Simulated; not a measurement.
# Sc$_{2}$Al: do energies and stresses tell the same story?

These are results of DFT PBE, scalar-relativistic, plane waves, PAW, not measurements.

Cutoff 420 eV; k points 12×12×6 on the computed 6-atom cell (Γ-centred); Gaussian smearing, width 0.10 eV; no spin polarisation.

Relaxed cell: P6_3/mmc, a = 4.899 Å, b = 4.899 Å, c = 6.160 Å, α = 90.00°, β = 90.00°, γ = 120.00°, 6 atoms in the primitive cell. Whether it is the stable form of this composition wasn't checked.

Energies at zero smearing and pressures from the stress tensor, at volumes with shape and atoms relaxed:
```
V (Å³/atom) E − E(first) (meV/atom) P (GPa)
     18.775                     0.00    11.29
     19.415                   -38.04     7.85
     20.055                   -63.29     4.86
     20.695                   -77.34     2.26
     21.335                   -81.67     0.00
     21.975                   -77.56    -1.95
     22.615                   -66.18    -3.65
     23.469                   -41.34    -5.57
```

Question: Check P = −dE/dV between neighbouring volumes, and get the bulk modulus from the pressures alone.

Answer: With 1 eV/Å³ = 160.2 GPa:
```csv
middle V (Å³/atom),−ΔE/ΔV (GPa),mean P (GPa)
19.095,9.523,9.569
19.735,6.319,6.358
20.375,3.518,3.562
21.015,1.083,1.131
21.655,-1.028,-0.976
22.295,-2.848,-2.803
23.042,-4.664,-4.610
```

The two differ by 0.05 GPa at most. The mean of two end pressures misses the average over a step by about ΔV² P″/12, up to 0.04 GPa here; with that taken off 0.03 GPa remains. The stress is the derivative of the free energy, not of the energy at zero smearing, and with free energies 0.00 GPa remains. Around V = 21.335 Å³/atom, the two neighbours give B = −V ΔP/ΔV = 21.335 × 4.21 / 1.280 = 70.2 GPa, against B0 = 70.1 GPa from the Birch–Murnaghan fit of the energies.

Wall times with 6 atoms in the input, where recorded: PBE cell relaxation, 40 s on one thread of Intel Xeon 6975P-C (Granite Rapids); PBE single point, 70 s on one thread of Intel Xeon 6975P-C (Granite Rapids); PBE fixed-volume relaxation (7 runs), 67 s to 1.7 min each on one thread of Intel Xeon Platinum 8259CL (Skylake/Cascade Lake). Launch command: `dft run input.yaml --threads 1 --pin off --max-ram 2560MiB --backend cpu --events-out ev --progress --plain --runs-dir out`. Each time covers all that its run computed. The hosts were shared with other jobs. The program was a development build.
